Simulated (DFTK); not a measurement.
## InAs: single point with PBE

The system is InAs.

```xyz
4
Lattice="4.3114 0.0000 0.0000 -2.1557 3.7338 0.0000 0.0000 0.0000 7.0888" Properties=species:S:1:pos:R:3 pbc="T T T"
In    0.0000    2.4892    0.0042
In    2.1557    1.2446    3.5486
As    0.0000    2.4892    2.6577
As    2.1557    1.2446    6.2021
```

Measurements of this composition are mostly on another form, of space group No. 216.

| Property | Result |
| --- | --- |
| Program | DFTK 0.8.2 |
| Task | single point |
| Functional | PBE |
| Potentials or basis | dojo.nc.sr.pbe.v0_4_1.standard.upf (PBE) |
| Cutoff | 1143 eV |
| k mesh | 7 × 7 × 4 |
| Occupations | fermi-dirac, width 0.05 eV |
| Spin | no spin polarisation |

| Property | Result |
| --- | --- |
| Pressure | 2.0 GPa |
| Largest force | 0.009 eV/Å |
| Band gap on the k mesh | none (metal or under the smearing width) |

Forces on the atoms (eV/Å):
```
In   0.000  0.000  0.009
In   0.000  0.000  0.009
As   0.000  0.000 -0.009
As   0.000  0.000 -0.009
```

Levels at points of the mesh, in eV from the Fermi level:
| k point | band 24 | band 25 | band 26 | band 27 | band 28 | band 29 | band 30 | band 31 | band 32 | band 33 |
| --- | --- | --- | --- | --- | --- | --- | --- | --- | --- | --- |
| (0.00, 0.00, 0.00) | -1.03 | -1.03 | -0.37 | -0.12 | -0.02 | -0.02 | 0.65 | 3.73 | 3.73 | 4.02 |
| (0.00, 0.00, -0.50) | -3.74 | -0.58 | -0.58 | -0.58 | -0.58 | 1.19 | 1.19 | 4.36 | 4.36 | 4.36 |

It took 8.6 min on 1 thread of Intel(R) Xeon(R) Platinum 8559C (Emerald Rapids), with other jobs on the host, peak memory 3.3 GiB.

Caveat: this crystal is a semiconductor, whose small gap the functional closes, so the metal is an error of the method.
